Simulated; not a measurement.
**K2ZrO3: a single-point run**

Aim: the field gradients at the nuclei of K2ZrO3, from a sound single-point run.

Method: DFT, PBE, plane-wave PAW, default files, scalar-relativistic.

1 further run of the same task is left out (it didn't finish).

## (1) The system as given

It takes space group Pnma (No. 62, orthorhombic). Conventional cell: a = 5.930 Å, b = 10.480 Å, c = 7.030 Å, α = 90.00°, β = 90.00°, γ = 90.00°. K (site symmetry 1) is surrounded by 6 O at 2.65 to 3.00 Å. Around Zr (site symmetry m) lie 5 O at 1.92 to 2.11 Å. O (site symmetry m) has 1 Zr at 1.92 Å and 2 K at 2.65 Å as nearest neighbours. Around O (site symmetry 1) lie 2 Zr at 2.11 Å and 4 K at 2.75 to 3.00 Å.

Coordinates:

```
CELL_PARAMETERS angstrom
5.93000 0.00000 0.00000
0.00000 10.48000 0.00000
0.00000 0.00000 7.03000
ATOMIC_POSITIONS crystal
K 0.26400 0.58570 0.11430
K 0.23600 0.41430 0.61430
K 0.76400 0.91430 0.38570
K 0.73600 0.08570 0.88570
K 0.73600 0.41430 0.88570
K 0.76400 0.58570 0.38570
K 0.23600 0.08570 0.61430
K 0.26400 0.91430 0.11430
Zr 0.27300 0.25000 0.15980
Zr 0.22700 0.75000 0.65980
Zr 0.77300 0.25000 0.34020
Zr 0.72700 0.75000 0.84020
O 0.17500 0.75000 0.39000
O 0.32500 0.25000 0.89000
O 0.67500 0.75000 0.11000
O 0.82500 0.25000 0.61000
O 0.01500 0.12100 0.23400
O 0.48500 0.87900 0.73400
O 0.51500 0.37900 0.26600
O 0.98500 0.62100 0.76600
O 0.98500 0.87900 0.76600
O 0.51500 0.12100 0.26600
O 0.48500 0.62100 0.73400
O 0.01500 0.37900 0.23400
```

## (2) The run

The input, input.yaml:

```yaml
crystal:
  lattice:
    - [5.93, 0.0, 0.0]
    - [0.0, 10.48, 0.0]
    - [0.0, 0.0, 7.03]
  atoms:
    - { symbol: K, position: [0.264, 0.5857, 0.1143] }
    - { symbol: K, position: [0.236, 0.4143, 0.6143] }
    - { symbol: K, position: [0.764, 0.9143, 0.3857] }
    - { symbol: K, position: [0.736, 0.0857, 0.8857] }
    - { symbol: K, position: [0.736, 0.4143, 0.8857] }
    - { symbol: K, position: [0.764, 0.5857, 0.3857] }
    - { symbol: K, position: [0.236, 0.0857, 0.6143] }
    - { symbol: K, position: [0.264, 0.9143, 0.1143] }
    - { symbol: Zr, position: [0.273, 0.25, 0.1598] }
    - { symbol: Zr, position: [0.227, 0.75, 0.6598] }
    - { symbol: Zr, position: [0.773, 0.25, 0.3402] }
    - { symbol: Zr, position: [0.727, 0.75, 0.8402] }
    - { symbol: O, position: [0.175, 0.75, 0.39] }
    - { symbol: O, position: [0.325, 0.25, 0.89] }
    - { symbol: O, position: [0.675, 0.75, 0.11] }
    - { symbol: O, position: [0.825, 0.25, 0.61] }
    - { symbol: O, position: [0.015, 0.121, 0.234] }
    - { symbol: O, position: [0.485, 0.879, 0.734] }
    - { symbol: O, position: [0.515, 0.379, 0.266] }
    - { symbol: O, position: [0.985, 0.621, 0.766] }
    - { symbol: O, position: [0.985, 0.879, 0.766] }
    - { symbol: O, position: [0.515, 0.121, 0.266] }
    - { symbol: O, position: [0.485, 0.621, 0.734] }
    - { symbol: O, position: [0.015, 0.379, 0.234] }
kpoints:
  mp_grid: { grid: [1, 1, 1] }
scf:
  occupations: { method: fermi_dirac, width: 0.02 }
  max_iter: 60
hamiltonian:
  xc: pbe
  pseudopotentials: { kind: paw }
output:
  forces: true
  stress: true
  populations: true
  efg:
    quadrupole_moments_barn: { K: 0.0603, Zr: -0.176, O: -0.02558 }
    contact_densities: true
```

Started as:

```console
$ dft run input.yaml --threads 1 --pin off --max-ram 3072MiB --backend cpu --events-out ev --progress --plain --runs-dir out
```

What happens when this is run?

The program finished normally, with warnings (gradients without spin orbit). Convergence says nothing about whether the input makes sense.

Look at the input: kpoints.mp_grid.grid is [1, 1, 1]. Band dispersion is ignored when only one k-point is used.

The test: set kpoints.mp_grid.grid to [4, 3, 4].

Run times: of two timed runs behind this (inputs of 24 atoms), the shorter took 13 s of wall time and the longer 3.1 min, on one thread of Arm Neoverse N1. The hosts were shared with other jobs. The program was a development build.
